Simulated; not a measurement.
A trial structure of TiH was built thus: random cell by space group and Wyckoff sites (P6mm, No. 183). Lengths were set from tabulated atomic sizes, so they are only a guess.

```
Ti H
1.0
     2.25029    0.00000    0.00000
    -1.12515    1.94881    0.00000
     0.00000    0.00000    5.45894
Ti H
1 1
Direct
  0.00000 0.00000 0.43384
  0.00000 0.00000 0.84496
```

These are results of an electronic-structure code, DFT PBE, scalar-relativistic, plane waves, PAW, not measurements. Cutoff 420 eV, Gaussian smearing, Γ-centred meshes. Cell and atoms relax first on a coarse mesh and then on a finer one. In between, the cell is made exact in the group found at 0.06 Å. In metals the finer mesh still leaves noise of several meV/atom or more. The steps can't lower the symmetry of their start. No spin polarisation in the relaxation; trial moments died out in a coarse test.

A guess keeps its type if space group and coordination stay and the shape of the cell changes little (axis ratios within about 15 %, angles within 6°); the volume may change.

Task: Does this structure survive the relaxation?

Result: It doesn't keep its type. The symmetry goes from P6mm (No. 183) to P6/mmm (No. 191). The volume per atom grows by 6.2 %, from 12.0 to 12.7 Å³. The shortest distance goes from 2.24 Å (Ti–H) to 1.75 Å (Ti–H). Counting neighbours within 15 % of an atom's shortest distance, the start has H 7, Ti 7 and the end H 2, Ti 2. In detail, at the end Ti has 2 H at 1.75 Å and 6 Ti at 2.89 Å; H has 2 Ti at 1.75 Å.

```cif
data_structure
_symmetry_space_group_name_H-M 'P6/mmm'
_symmetry_Int_Tables_number 191
_cell_length_a 2.8929
_cell_length_b 2.8929
_cell_length_c 3.5085
_cell_angle_alpha 90.000
_cell_angle_beta 90.000
_cell_angle_gamma 120.000
_cell_volume 25.43
loop_
_atom_site_label
_atom_site_type_symbol
_atom_site_symmetry_multiplicity
_atom_site_Wyckoff_symbol
_atom_site_fract_x
_atom_site_fract_y
_atom_site_fract_z
_atom_site_occupancy
Ti1 Ti 1 a 0.00000 0.00000 0.00000 1
H1 H 1 b 0.00000 0.00000 0.50000 1
```

The zero of energy is the elements' standard structures at the same level (H₂ as a molecule); no fitted shifts are applied.

Task: At what energy does it end?

Result: +0.48 eV/atom. A positive value: parting into the elements would lower its energy.

The last run used a 24×24×16 mesh (in the run's order of axes) for its 2-atom cell and Gaussian smearing of 0.10 eV. With hydrogen, zero-point motion can shift formation energies by some tens of meV/atom. Symmetry constrained the relaxation, so the result can be a saddle point. Another cell of TiH relaxed alike, in P4_2/mmc (a Materials Project cell), lies 0.86 eV/atom lower, so this cell isn't the stable form at this level.

Wall times, where recorded: PBE single point (2 runs, 2 atoms), 1.4 to 1.6 s each; PBE cell relaxation (4 runs, 2 to 4 atoms), 1.2 to 31 s each. They ran on one thread of Intel Xeon Platinum 8488C (Sapphire Rapids). Launch command: `dft run input.yaml --threads 1 --pin off --max-ram 2560MiB --backend cpu --events-out ev --progress --plain --runs-dir out`. Each time covers all that its run computed. The hosts were shared with other jobs. The program was a development build.
